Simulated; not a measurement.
# ThCu2P2 (P-3m1): zero-pressure volume and bulk modulus with PBE + D3(BJ)

The task here is to estimate one member of a computed series from the others.

Computed with an electronic-structure code (DFT PBE + D3(BJ), scalar-relativistic, plane waves, PAW, unless a step's input says otherwise).

1 further run of the same task is left out (set aside as unsound or not needed).

### The structure to begin with

It takes space group P-3m1 (No. 164, trigonal). The conventional cell has a = 4.021 Å, b = 4.021 Å, c = 6.491 Å, α = 90.00°, β = 90.00°, γ = 120.00°. Th (site symmetry -3m) is surrounded by 6 P at 2.90 Å and 6 Cu at 3.30 Å. Cu (site symmetry 3m) has 4 P at 2.40 to 2.41 Å as nearest neighbours. Around P (site symmetry 3m) lie 4 Cu at 2.40 to 2.41 Å and 3 Th at 2.90 Å.

Structure file:

```cif
data_structure
_symmetry_space_group_name_H-M 'P-3m1'
_symmetry_Int_Tables_number 164
_cell_length_a 4.0212
_cell_length_b 4.0212
_cell_length_c 6.4909
_cell_angle_alpha 90.000
_cell_angle_beta 90.000
_cell_angle_gamma 120.000
_cell_volume 90.90
loop_
_atom_site_label
_atom_site_type_symbol
_atom_site_symmetry_multiplicity
_atom_site_Wyckoff_symbol
_atom_site_fract_x
_atom_site_fract_y
_atom_site_fract_z
_atom_site_occupancy
Th1 Th 1 a 0.00000 0.00000 0.00000 1
Cu1 Cu 2 d 0.33333 0.66667 0.63861 1
P1 P 2 d 0.33333 0.66667 0.26788 1
```

This cell comes from an earlier session at PBE: 18.179 Å³/atom at 0.09 GPa, on a 8×8×4 mesh, gap on the mesh 0.11 eV.

Set-up of the first run:

File input.yaml:

```yaml
crystal:
  lattice:
    - [4.0212034683, 0.0, 0.0]
    - [-2.0106017341, 3.4824643573, 0.0]
    - [0.0, 0.0, 6.490885594]
  atoms:
    - { symbol: Th, position: [0.0, 0.0, 0.0] }
    - { symbol: Cu, position: [0.3333333333, 0.6666666667, 0.6386116084] }
    - { symbol: Cu, position: [0.6666666667, 0.3333333333, 0.3613883916] }
    - { symbol: P, position: [0.3333333333, 0.6666666667, 0.2678839413] }
    - { symbol: P, position: [0.6666666667, 0.3333333333, 0.7321160587] }
basis:
  ecutwfc: 420
  ecutrho_ratio: 4
kpoints:
  mp_grid: { grid: [8, 8, 4] }
hamiltonian:
  xc: pbe
  dispersion: d3bj
scf:
  occupations: { method: gaussian, width: 0.05 }
output:
  forces: true
  stress: true
  eigenvalues: true
relax:
  f_tol: 0.02
  max_steps: 40
  cell: { stress_tol: 0.2, fix: [volume] }
```

Run with:

```
dft run input.yaml --threads 8 --pin off --max-ram 12288MiB --backend cpu --events-out ev --progress --plain --runs-dir out
```

Steps of the session up to this table: At the given cell; Stepping to 17.648 Å³/atom; Stepping to 17.488 Å³/atom; Volume × 1.02 of the new zero; Volume × 1.04 of the new zero; Volume × 1.06 of the new zero; Volume × 1.08 of the new zero.

One table of the session follows, with a row left open; its other results are not shown here.

It belongs to the step «Energy and pressure against volume». 

```
volume (Å³/atom)  energy (meV/atom)  pressure (GPa)
          17.488               0.00            0.00
          17.837                  ?               ?
          18.187               9.99           -4.43
          18.537              21.73           -6.30
          18.887              37.35           -7.98
```

Estimate the missing values for volume (Å³/atom) = 17.837.

Worked estimate for «energy (meV/atom)». A straight line through the neighbours (17.488, 0.00) and (18.187, 9.99) gives 0.00 + (9.99 − 0.00) × (17.837 − 17.488) / (18.187 − 17.488) = 4.99; a parabola fitted to 3 rows on both sides gives 2.75.

The run gave: energy (meV/atom): 2.58; pressure (GPa): -2.33. In «energy (meV/atom)» the line misses by +2.41 and the parabola by +0.17.

Timing: 8 of the runs behind this (inputs of 5 atoms) took 3 to 6.1 s of wall time each (median 3.2 s), on 8 threads of Arm Neoverse V2. Of these: PBE fixed-volume relaxation, 6.1 s. The hosts were shared, so the times are rough. The program was a development build.
